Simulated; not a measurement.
**RbScS₂ from LDA upwards**

Start: a database entry of this compound, its volume slightly rescaled.

```
Rb Sc S
1.0
     1.94354    1.12211    7.66475
    -1.94354    1.12211    7.66475
     0.00000   -2.24421    7.66475
Rb Sc S
1 1 2
Direct
  0.00000 0.00000 0.00000
  0.50000 0.50000 0.50000
  0.22811 0.22811 0.22811
  0.77189 0.77189 0.77189
```

Atoms and cell were relaxed at zero pressure with plane-wave PAW DFT (one set of PAW datasets, made under PBE, for all functionals; 420 eV, r2SCAN 500 eV; 8×8×8 Γ-centred mesh, fermi-dirac occupations of width 0.020 eV; no spin polarisation, no spin-orbit coupling, no dispersion correction), keeping the symmetry (R-3m, No. 166).

Problem. What cells do LDA, PBEsol, PBE, r2SCAN give?

Solution. The relaxed conventional cells:

```tsv
functional	a (Å)	c (Å)	volume (Å³/atom)
LDA	3.760	22.178	22.63
PBEsol	3.807	22.462	23.49
PBE	3.872	22.787	24.66
r2SCAN	3.851	22.750	24.35
```

LDA gives the smallest volume and PBE the largest, 9.0 % more, the usual order, since LDA overbinds and PBE's gradient terms loosen the lattice. PBEsol lies 3.8 % and r2SCAN 7.6 % over LDA.

Caveats: each relaxation keeps the start's symmetry, so a distorted cell may lie lower; computed cells are at 0 K with fixed nuclei.

Run times: 5 timed runs behind this (inputs of 4 atoms) needed 34 s to 1.7 min of wall time each (median 52 s), on 2 threads of AMD EPYC 7571. Launch command: `dft run input.yaml --threads 2 --pin off --max-ram 5632MiB --backend cpu --events-out ev --progress --plain --runs-dir out`. The hosts were shared with other jobs. The program was a development build.
